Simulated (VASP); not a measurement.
A run of VASP 6.6.1 is set up as follows.

The input INCAR:

```
PREC = Accurate
ENCUT = 520
EDIFF = 1E-6
ISMEAR = 0
SIGMA = 0.1
LREAL = F
LASPH = T
NELM = 120
ALGO = Normal
ISIF = 3
LWAVE = F
LCHARG = F
GGA = PE
IBRION = 2
NSW = 90
EDIFFG = -0.01
```

The input KPOINTS:

```
regular mesh
0
Gamma
  8 8 8
```

Contents of POSCAR:

```
ScAs
1.0
    0.0000000000      2.7320000000      2.7320000000
    2.7320000000      0.0000000000      2.7320000000
    2.7320000000      2.7320000000      0.0000000000
Sc As
1 1
Direct
    0.0000000000      0.0000000000      0.0000000000
    0.5000000000      0.5000000000      0.5000000000
```

Potentials or basis: VASP PAW PBE potentials, release 64 (Sc_sv, As).

Command:

```sh
$ cat potpaw_PBE.64/Sc_sv/POTCAR potpaw_PBE.64/As/POTCAR > POTCAR
$ mpirun -np 1 vasp_std > vasp.out
```

**Question.** What does it give for the band gap on the k mesh?

**Answer.** None (metal or under the smearing width).

**Question.** Predict the relaxed cell.

**Answer.** a = 3.882 Å, b = 3.882 Å, c = 3.882 Å, α = 60.00°, β = 60.00°, γ = 60.00°.

**Question.** Estimate the relaxed volume.

**Answer.** 20.68 Å³/atom.

**Question.** Estimate the space group after relaxing (to 0.05 Å).

**Answer.** Fm-3m (No. 225).

Final structure:
```cif
data_structure
_symmetry_space_group_name_H-M 'P 1'
_symmetry_Int_Tables_number 1
_cell_length_a 3.8819
_cell_length_b 3.8819
_cell_length_c 3.8819
_cell_angle_alpha 60.000
_cell_angle_beta 60.000
_cell_angle_gamma 60.000
_cell_volume 41.36
loop_
_atom_site_label
_atom_site_type_symbol
_atom_site_fract_x
_atom_site_fract_y
_atom_site_fract_z
_atom_site_occupancy
Sc1 Sc 0.00000 0.00000 0.00000 1
As1 As 0.50000 0.50000 0.50000 1
```

PBE usually gives volumes a little too large and moduli too small. Zero-point motion and thermal expansion aren't in these numbers.

Time and hardware: the PBE cell relaxation behind this (2 atoms in its input) took 24 s of wall time on one MPI rank of Intel Xeon Platinum 8488C (Sapphire Rapids). The host was shared with other jobs, which can slow a run.
